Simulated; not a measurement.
## Al2HgS4: Al-27 NMR of the central transition

Cell: a computed structure from the Materials Project (it need not be an observed phase), atoms as given.

Space group Fd-3m:1 (No. 227); a = 10.3174 Å.

| site | Wyckoff | site symmetry | x | y | z |
| --- | --- | --- | --- | --- | --- |
| Al | 16d | .-3m | 0.1250 | 0.3750 | 0.8750 |
| Hg | 8a | -43m | 0.7500 | 0.7500 | 0.2500 |
| S | 32e | .3m | 0.8902 | 0.6098 | 0.1098 |

One atom of each set is listed; the run and its k-mesh use a cell of 14 atoms with edges of 7.30, 7.30, 7.30 Å.

Method: Kohn–Sham DFT, PBE, plane waves and PAW, scalar-relativistic, 420 eV cutoff, Γ-centred 5×5×5 k-points, Fermi–Dirac smearing 0.02 eV.

Al-27 has I = 5/2 and Q = 146.6 mb (Pyykkö 2018); at 7.05 T its Larmor frequency is ν₀ = 78.3 MHz. Only the quadrupole interaction is simulated: positions count from each site's isotropic chemical shift, and J coupling is left out, as are shift anisotropy and dipolar coupling, which fast spinning averages.

Simulated pattern of one Al site (fast magic-angle spinning, Gaussian broadening 0.03 kHz):

offset (kHz), height and a bar:
```
  -0.6743          0 
  -0.6477          4 #
  -0.6211          6 ##
  -0.5945          6 ##
  -0.5679          6 ##
  -0.5413          7 ##
  -0.5147          7 ##
  -0.4881          7 ##
  -0.4615          7 ##
  -0.4349         14 ####
  -0.4083         71 #####################
  -0.3817         76 #######################
  -0.3551         54 ################
  -0.3284         47 ##############
  -0.3018         44 #############
  -0.2752         43 #############
  -0.2486         43 #############
  -0.2220         45 #############
  -0.1954         48 ##############
  -0.1688         53 ################
  -0.1422         66 ####################
  -0.1156        100 ##############################
  -0.0890         79 ########################
  -0.0624          6 ##
```

Problem. Which |C_Q| and η does the pattern imply?

Solution. The pattern spans 0.559 kHz before broadening and its centre of gravity is at -0.261 kHz, which fixes P_Q; the places of the horns and steps fix η. That gives P_Q = 1.84 MHz, |C_Q| = 1.84 MHz and η = 0.00. The sign of C_Q can't be read from the pattern.

An axis of threefold or higher order runs through Al, so V_zz lies along it and η is zero.

Run time: the run behind this (14 atoms in its input) needed 11 s of wall time on one thread of Intel Xeon Platinum 8488C (Sapphire Rapids). Launch command: `dft run input.yaml --threads 1 --pin off --max-ram 2560MiB --backend cpu --events-out ev --progress --plain --runs-dir out`. The host was shared, and the program was a development build.
